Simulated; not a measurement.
**Settings compared: CsCrCl$_{3}$**

The command:

```bash
dft run input.yaml --threads 1 --pin off --max-ram 2560MiB --backend cpu --events-out ev --progress --plain --runs-dir out
```

input.yaml:

```yaml
crystal:
  lattice:
    - [3.595393, 6.227403, 0.0]
    - [-3.595393, 6.227403, 0.0]
    - [0.0, 0.0, 6.168061]
  atoms:
    - { symbol: Cs, position: [0.3333, 0.3334, 0.75] }
    - { symbol: Cs, position: [0.6666, 0.6667, 0.25] }
    - { symbol: Cr, position: [0.0, 0.0, 0.0014] }
    - { symbol: Cr, position: [0.0, 0.0, 0.5014] }
    - { symbol: Cl, position: [0.1572, 0.6856, 0.2772] }
    - { symbol: Cl, position: [0.3144, 0.8428, 0.7772] }
    - { symbol: Cl, position: [0.1572, 0.1572, 0.2772] }
    - { symbol: Cl, position: [0.8428, 0.3144, 0.7772] }
    - { symbol: Cl, position: [0.6856, 0.1572, 0.2772] }
    - { symbol: Cl, position: [0.8428, 0.8428, 0.7772] }
  symmetry: { tolerance: 0.0003 }
kpoints:
  mp_grid: { grid: [3, 3, 3], shift: [0, 0, 0] }
magnetization:
  spin_polarized: false
scf:
  occupations: { method: fermi_dirac }
hamiltonian:
  pseudopotentials: { kind: paw }
  xc: pbe
basis:
  ecutwfc: 420
output:
  forces: true
  stress: true
  eigenvalues: true
```

Origin of the cell: a database entry, scaled a little.

The smearing width isn't typed, so it takes its default of 0.1 eV.

Output of this run (shortened):

```
SCF iter   1: F=—  HF=-24584.989586 eV  Δρ=1.57e-3  dr2=3.66e-3
SCF iter   2: F=—  HF=-24585.008168 eV  Δρ=6.56e-4  dr2=1.03e-3
SCF iter   3: F=—  HF=-24585.008193 eV  Δρ=7.56e-4  dr2=1.14e-3
SCF iter   4: F=—  HF=-24585.007940 eV  Δρ=3.04e-4  dr2=2.53e-4
SCF iter   5: F=—  HF=-24585.007901 eV  Δρ=1.49e-4  dr2=7.60e-5
SCF iter   6: F=—  HF=-24585.007826 eV  Δρ=3.14e-5  dr2=3.74e-6
SCF iter   7: F=—  HF=-24585.007826 eV  Δρ=6.92e-6  dr2=1.27e-7
SCF iter   8: F=-24585.007826 eV  HF=-24585.007826 eV  Δρ=2.01e-6  dr2=9.41e-9
SCF 1 converged in 8 iterations: F = -24585.007826 eV  dr2 = 9.41e-9
SCF converged after 8 iterations
Free energy (F): -24585.007826 eV
Harris-Foulkes:  -24585.007826 eV  (|F-HF|=1.16e-8)
Internal energy: -24584.501964 eV  (E = F + TS)
E sigma→0 (E₀):  -24584.754895 eV
Entropy (-TS):   -0.505862 eV (-50.586 meV/atom)
Fermi energy:    6.335403 eV
--- Per-component energies (eV) ---
  E_band       = -812.222357
  E_kinetic    = 1933.086561
  E_local      = -7763.334905  (includes V_loc(G=0)·N_el)
  E_nonlocal   = 395.435104
  E_hartree    = 3231.784007
  E_xc         = -1266.376352
  E_vxc        = -1335.420830  (∫ρ·V_xc dr)
  E_paw        = -16482.400570  (= ΣΔE_a)
  E_vpaw       = -505.558154  (= ΣTr[D̂ρ^β])
  E_aug_tail   = 0.001289  (compensation charges beyond the density's cutoff)
  E_ewald      = -4632.697098
  E_smearing   = -0.505862  (= −TS)
  Σ components = -24585.007826   (vs F -24585.007826, Δ=0.00e0)
--- Forces (eV/Å), atoms counted from 1 ---
  atom   1  Cs     0.000000    -0.000000     0.066109
  atom   2  Cs     0.000000     0.000000     0.066109
  atom   3  Cr     0.000000    -0.000000     0.703179
[… 2 lines left out …]
  atom   6  Cl    -0.615081    -0.355117    -0.256444
  atom   7  Cl    -0.000000    -0.710234    -0.256444
  atom   8  Cl     0.615081    -0.355117    -0.256444
  atom   9  Cl     0.615081     0.355117    -0.256444
  atom  10  Cl    -0.000000     0.710234    -0.256444
  max |Σ_I F_I| component: 9.19e-5 eV/Å
--- Stress (GPa, compression-positive) ---
       -1.395017      -0.000000      -0.000000
       -0.000000      -1.395017      -0.000000
       -0.000000      -0.000000      -4.539024
  P = ⅓ Tr σ = -2.4430 GPa (-24.430 kbar)
```

The same input was run again with these changes:

1. `basis.xc_grid` default → 4; `basis.ecutwfc` 420 → "800 eV"; `scf.mixing.algorithm` default → msr1; `scf.mixing.beta` default → 0.3
2. `kpoints.mp_grid.grid` [3, 3, 3] → [2, 2, 2]; `crystal.symmetry` { tolerance: 0.0003 } → { detect: false }
3. `scf.occupations.method` fermi_dirac → gaussian; `scf.occupations.width` default → 0.005; `hamiltonian.dispersion` default → d3bjatm
4. `basis.ecutwfc` 420 → "22.0 Ry"; `scf.mixing.preconditioner` default → kerker

```csv
run,end,SCF iterations,P (GPa),max force component (eV/Å),moment (μB),ΔE(σ→0) (meV/atom)
base,converged,8,-2.44,0.710,–,0
1,converged,8,-2.45,0.711,–,-0.57
2,converged,11,-2.27,0.711,–,10.28
3,converged,10,-3.80,0.840,–,–
4,converged,8,-2.41,0.721,–,57.96
```

Energies are compared only where functional, datasets, charge and starting cell are the same.

Not properties of the system: run 2 (too coarse or loose: `kpoints.mp_grid.grid` = [2, 2, 2]), run 4 (too coarse or loose: `basis.ecutwfc` = "22.0 Ry").

Caveats of the base run: no spin polarisation, so a magnetic state may lie lower; the k mesh is coarse if the cell is a metal.

Run 4: the cutoff lies below the datasets' advice.

Time of the base run: 9.2 s on 1 thread of Arm Neoverse V1, with other jobs on the host, peak memory 0.46 GiB, from the program's own first density.
